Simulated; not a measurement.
Hg: Zn on the Hg sites

These are results of an electronic-structure code, DFT PBE, scalar-relativistic, plane waves, PAW, not measurements. (420 eV cutoff, 8×8×8 k-mesh, Gaussian smearing of 0.10 eV, no spin polarisation)

Reference structure (relaxed):

```xyz
8
Lattice="0.0000 0.0000 -6.4100 -6.0109 0.0000 -3.2050 0.0000 6.0109 -3.2050" Properties=species:S:1:pos:R:3 pbc="T T T"
Hg   -3.0055    0.0000   -4.0062
Hg   -3.0055    0.0000   -7.2112
Hg    0.0000    3.0055   -2.4037
Hg    0.0000    3.0055   -5.6087
Hg    0.0000    0.0000   -3.2050
Hg    0.0000    0.0000    0.0000
Hg   -3.0055    3.0055   -4.8075
Hg   -3.0055    3.0055   -8.0125
```

Zn takes some of the 8 Hg sites (atoms counted from 1 in the order above); cell and atoms are relaxed within the symmetry of each ordered start. The mixing energy is per mixed site over the two end members in this structure and cell, which needn't be the stable phases, so a gain doesn't show that the mixture is stable. These are small ordered cells, not random alloys.

Spin–orbit coupling is left out, which can shift energies with elements as heavy as these.

| x(Zn) | sites with Zn | ΔH_mix (meV/site) | V (Å³/atom) | excess V (%) | space group |
| --- | --- | --- | --- | --- | --- |
| 0.000 | none | 0.0 | 28.95 | 0.00 | I4_1/amd (141) |
| 0.250 | 5 7 | 22.8 | 25.40 | -2.49 | I-42d (122) |
| 0.750 | 1 2 3 4 5 8 | 33.1 | 19.74 | -2.48 | I-42d (122) |
| 1.000 | all | 0.0 | 17.34 | 0.00 | I4_1/amd (141) |

Cost: 4 runs of about 14 core-minutes in all, on Intel Xeon 6975P-C (Granite Rapids) (shared hosts).